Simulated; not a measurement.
**NbN: equation of state**

An exercise on one series of results from a longer session: the logs are not shown, and one member is left open.

Computed with an electronic-structure code (DFT PBE, scalar-relativistic, unless a step's input says otherwise).

**The structure to begin with**

It takes space group P6_3/mmc (No. 194, hexagonal). The conventional cell has a = 2.967 Å, b = 2.967 Å, c = 5.538 Å, α = 90.00°, β = 90.00°, γ = 120.00°. Nb (site symmetry -6m2) has 6 N at 2.20 Å as nearest neighbours. Around N (site symmetry -3m) lie 6 Nb at 2.20 Å.

Structure file:

```
CELL_PARAMETERS angstrom
2.96700 0.00000 0.00000
-1.48350 2.56950 0.00000
0.00000 0.00000 5.53800
ATOMIC_POSITIONS crystal
Nb 0.33333 0.66667 0.25000
Nb 0.66667 0.33333 0.75000
N 0.00000 0.00000 0.00000
N 0.00000 0.00000 0.50000
```

Atoms are numbered in the order of the input: Nb1, Nb2, N3, N4.

Set-up of the first run:

File input.yaml:

```yaml
crystal:
  lattice:
    - [2.9064330988, 0.0, 0.0]
    - [-1.4532165495, 2.517044898, 0.0]
    - [0.0, 0.0, 5.4249478701]
  atoms:
    - { symbol: Nb, position: [0.3333333333, 0.6666666667, 0.25] }
    - { symbol: Nb, position: [0.6666666667, 0.3333333333, 0.75] }
    - { symbol: "N", position: [0.0, 0.0, 0.0] }
    - { symbol: "N", position: [0.0, 0.0, 0.5] }
kpoints:
  mp_grid: { grid: [14, 14, 7] }
  band_path:
    path:
      - [0.0, 0.0, 0.0]
      - [0.5, 0.0, 0.0]
      - [0.3333333333, 0.3333333333, 0.0]
      - [0.0, 0.0, 0.0]
      - [0.0, 0.0, 0.5]
      - [0.5, 0.0, 0.5]
      - [0.3333333333, 0.3333333333, 0.5]
      - [0.0, 0.0, 0.5]
      - [0.5, 0.0, 0.5]
    npoints: 5
scf:
  occupations: { method: fermi_dirac, width: 0.05 }
hamiltonian:
  xc: pbe
  pseudopotentials: { kind: all_electron, lapw: { basis_error: 0.0005 } }
output:
  forces: true
  stress: true
  eigenvalues: true
```

The run is started by

```sh
$ dft run input.yaml --threads 1 --pin off --max-ram 4096MiB --backend cpu --events-out ev --progress --plain --runs-dir out
```

Steps of the session up to this table: Volume × 0.94, LAPW; Volume × 0.94, PAW; Volume × 0.94, crystal datasets; Volume × 0.98, LAPW; Volume × 0.98, PAW; Volume × 0.98, crystal datasets; Volume × 1.01, LAPW; Volume × 1.01, PAW; Volume × 1.01, crystal datasets; Volume × 1.04, LAPW; Volume × 1.04, PAW; Volume × 1.04, crystal datasets.

One of the session's tables, all rows but one given; the rest of the session is left out.

It belongs to the step «Fits». 

```
          method  volume (Å³/atom)  pressure (GPa)
            LAPW             9.922           29.33
            LAPW            10.344           12.56
            LAPW            10.661            2.12
            LAPW            10.977           -6.80
             PAW             9.922           29.31
             PAW            10.344               ?
             PAW            10.661            2.10
             PAW            10.977           -6.82
crystal datasets             9.922           29.33
crystal datasets            10.344           12.56
crystal datasets            10.661            2.12
crystal datasets            10.977           -6.80
```

**Question.** Estimate the row for PAW, 10.344.

As computed: pressure (GPa): 12.54. In the column «pressure (GPa)» it lies between crystal datasets, 10.661 (2.12) and LAPW, 10.344 (12.56).

To keep in mind: Shape and positions are held, so a fully relaxed modulus can be lower. Warnings in the runs' records: gradients without spin orbit, crystal datasets made.

Time and hardware: 12 timed runs behind this (inputs of 4 atoms) took 2.8 to 39 s of wall time each (median 16 s), on one thread of Intel Xeon 6975P-C (Granite Rapids). The hosts were shared, so the times are rough. The program was a development build.
